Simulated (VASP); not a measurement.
Runs of VASP 6.6.1 on TiRh. All rows change the cell; the cell of one of them follows. It takes space group P4/mmm (No. 123, tetragonal). The conventional cell has a = 3.009 Å, b = 3.009 Å, c = 3.108 Å, α = 90.00°, β = 90.00°, γ = 90.00°. Ti (site symmetry 4/mmm) has 8 Rh at 2.63 Å and 4 Ti at 3.01 Å as nearest neighbours. Around Rh (site symmetry 4/mmm) lie 8 Ti at 2.63 Å and 4 Rh at 3.01 Å. The cell comes from a database or a generator and needn't be the stable form of this composition.

```csv
cell,further INCAR settings,gap on the mesh (eV),pressure (GPa)
"biaxial strain in the a-b plane, c and atoms relaxed: -2.0 %",ALGO = Fast; EDIFF = 1e-06; NBANDS = 20,none,(b)
"biaxial strain in the a-b plane, c and atoms relaxed: -4.0 %",ALGO = Fast; EDIFF = 1e-07; NBANDS = 20,none,(a)
"biaxial strain in the a-b plane, c and atoms relaxed: +2.0 %",ALGO = Fast; EDIFF = 1e-06; NBANDS = 20,none,-5.4
"biaxial strain in the a-b plane, c and atoms relaxed: -4.0 %",ALGO = Fast; EDIFF = 1e-06; NBANDS = 20,none,-1.2
"biaxial strain in the a-b plane, c and atoms relaxed: +2.0 %",ALGO = Fast; EDIFF = 1e-07; NBANDS = 20,none,0.6
```

Alike in all rows: task single point; level PBEsol; potentials or basis VASP PAW PBE potentials, release 64 (Ti_sv, Rh_pv); no spin polarisation; k mesh 14 × 14 × 14; cutoff (eV) 520; smearing gaussian 0.1 eV.

Question: Estimate the missing entries.

Answer: (a) 13.2; (b) 6.2.

Caveats: the PAW data sets were made with another functional, which shifts forces and pressure a little.

A k mesh can miss the band edges, and the runs leave out spin-orbit coupling on Rh.

A gap of «none» marks a metal or a gap under the smearing width.

Cost: 5 timed runs behind this (PBEsol single point; inputs of 2 atoms) took 3.1 to 4.3 min of wall time each (median 3.9 min), on one MPI rank of AMD EPYC 9R14 (Zen 4). Launch command: `mpirun -np 1 vasp_std > vasp.out`. The hosts were shared with other jobs.
